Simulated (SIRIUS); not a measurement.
Write the native input for SIRIUS 7.12.0 that does the following.

* Task: single point
* Functional: PBEsol
* Potentials or basis: PseudoDojo 0.4.1 PBEsol standard (scalar relativistic)
* Cutoff: 1127 eV
* Density cutoff: 4507 eV
* k mesh: 10 × 10 × 10
* Occupations: fermi-dirac, width 0.05 eV
* Spin: no spin polarisation
* Libxc names: ["XC_GGA_X_PBE_SOL", "XC_GGA_C_PBE_SOL"]
* Energy tol: 1e-08 Ha
* Density tol: 1e-06
* Mixer: anderson
* Mixing beta: 0.7
* Max scf: 100
* Radial cutoff for the potentials' integrals: 6.5 bohr

NbC (Niobocarbide):

```
CELL_PARAMETERS angstrom
0.00000 2.23455 2.23455
2.23455 0.00000 2.23455
2.23455 2.23455 0.00000
ATOMIC_POSITIONS crystal
Nb 0.00000 0.00000 0.00000
C 0.50000 0.50000 0.50000
```

The input as run:

sirius.json

```json
{
  "control": {
    "processing_unit": "cpu",
    "verbosity": 2,
    "num_bands_to_print": 16,
    "print_forces": true,
    "print_stress": true
  },
  "parameters": {
    "electronic_structure_method": "pseudopotential",
    "xc_functionals": ["XC_GGA_X_PBE_SOL", "XC_GGA_C_PBE_SOL"],
    "gk_cutoff": 9.1,
    "pw_cutoff": 18.2,
    "ngridk": [10, 10, 10],
    "shiftk": [0, 0, 0],
    "smearing": "fermi_dirac",
    "smearing_width": 0.0018374661,
    "num_bands": 16,
    "num_mag_dims": 0,
    "num_dft_iter": 100,
    "energy_tol": 1e-08,
    "density_tol": 1e-06
  },
  "iterative_solver": {
    "type": "davidson",
    "min_tolerance": 1e-10
  },
  "mixer": {
    "type": "anderson",
    "beta": 0.7,
    "max_history": 8
  },
  "settings": {
    "tol_ne": 1e-10,
    "pseudo_grid_cutoff": 6.5
  },
  "unit_cell": {
    "lattice_vectors": [
      [0.0, 4.222687511783, 4.222687511783],
      [4.222687511783, 0.0, 4.222687511783],
      [4.222687511783, 4.222687511783, 0.0]
    ],
    "atom_coordinate_units": "lattice",
    "atom_types": ["Nb", "C"],
    "atom_files": {
      "Nb": "Nb.json",
      "C": "C.json"
    },
    "atoms": {
      "Nb": [
        [0.0, 0.0, 0.0]
      ],
      "C": [
        [0.5, 0.5, 0.5]
      ]
    }
  }
}
```

Potentials or basis: PseudoDojo 0.4.1 PBEsol standard (scalar relativistic).

Launch:

```console
$ upf_to_json Nb.upf
$ upf_to_json C.upf
$ OMP_NUM_THREADS=1 sirius.scf --input=sirius.json --output=out.json --task=0
```

It gave:

```json
{
  "Pressure": "-3.8 GPa",
  "Band gap on the k mesh": "none (metal or under the smearing width)"
}
```

Run time: 20 s on 1 thread of Intel(R) Xeon(R) 6975P-C (Granite Rapids), on a shared host, peak memory 0.23 GiB.
